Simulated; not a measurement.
A (001) slab of TiGa₃ (I4/mmm (No. 139)), 6 planes, outer planes TiGa (top) and Ga (bottom), with 12 atoms (Ti3Ga9) in a surface cell of A = 14.452 Å², as cut from the bulk:

```yaml
crystal:
  lattice:
    - [3.80155, 0.00000, 0.00000]
    - [0.00000, 3.80155, 0.00000]
    - [0.00000, 0.00000, 26.02562]
  atoms:
    - { symbol: Ga, position: [0.50000, 0.00000, 0.28818] }
    - { symbol: Ga, position: [0.00000, 0.50000, 0.28818] }
    - { symbol: Ti, position: [0.50000, 0.50000, 0.37291] }
    - { symbol: Ga, position: [0.00000, 0.00000, 0.37291] }
    - { symbol: Ga, position: [0.00000, 0.50000, 0.45764] }
    - { symbol: Ga, position: [0.50000, 0.00000, 0.45764] }
    - { symbol: Ti, position: [0.00000, 0.00000, 0.54236] }
    - { symbol: Ga, position: [0.50000, 0.50000, 0.54236] }
    - { symbol: Ga, position: [0.50000, 0.00000, 0.62709] }
    - { symbol: Ga, position: [0.00000, 0.50000, 0.62709] }
    - { symbol: Ti, position: [0.50000, 0.50000, 0.71182] }
    - { symbol: Ga, position: [0.00000, 0.00000, 0.71182] }
```

Computed with DFT PBE, scalar-relativistic, plane waves, PAW. Cutoff 420 eV; k points 9×9×1 on the computed 12-atom cell (Γ-centred); Gaussian smearing, width 0.10 eV; no spin polarisation. The cell repeats along c with a dipole correction in the vacuum.

Against the same 12 atoms in the bulk, the slab as cut lies 2.648 eV higher and the relaxed slab 2.458 eV higher.

Q: Work out the surface energy before and after relaxation.

A: The slab has two faces, so γ = (E_slab − N·E_bulk)/(2A), the mean of both. As cut: 2.648/(2 × 14.452) = 0.0916 eV/Å², and 1 eV/Å² = 16.02 J/m², so γ = 1.47 J/m². Relaxed: 2.458/(2 × 14.452) = 0.0850 eV/Å² = 1.36 J/m². Relaxation recovers 7 % of the cost of cutting.

Q: What is the ideal work of this cut, per area?

A: Griffith's ideal work is 2γ: 2.94 J/m² if the new faces stay rigid, 2.72 J/m² if they relax. One thickness was run, 6 planes, so γ can still shift with it.

Wall-clock times, where recorded: PBE single point (2 runs, 4 to 12 atoms), 4.7 to 37 s each; PBE cell relaxation (4 atoms), 50 s; PBE relaxation (12 atoms), 3.3 min. They ran on one thread of AMD EPYC 9R45 (Zen 5), where recorded. Each time covers all that its run computed. Some hosts were shared, so the times are rough. The program was a development build.
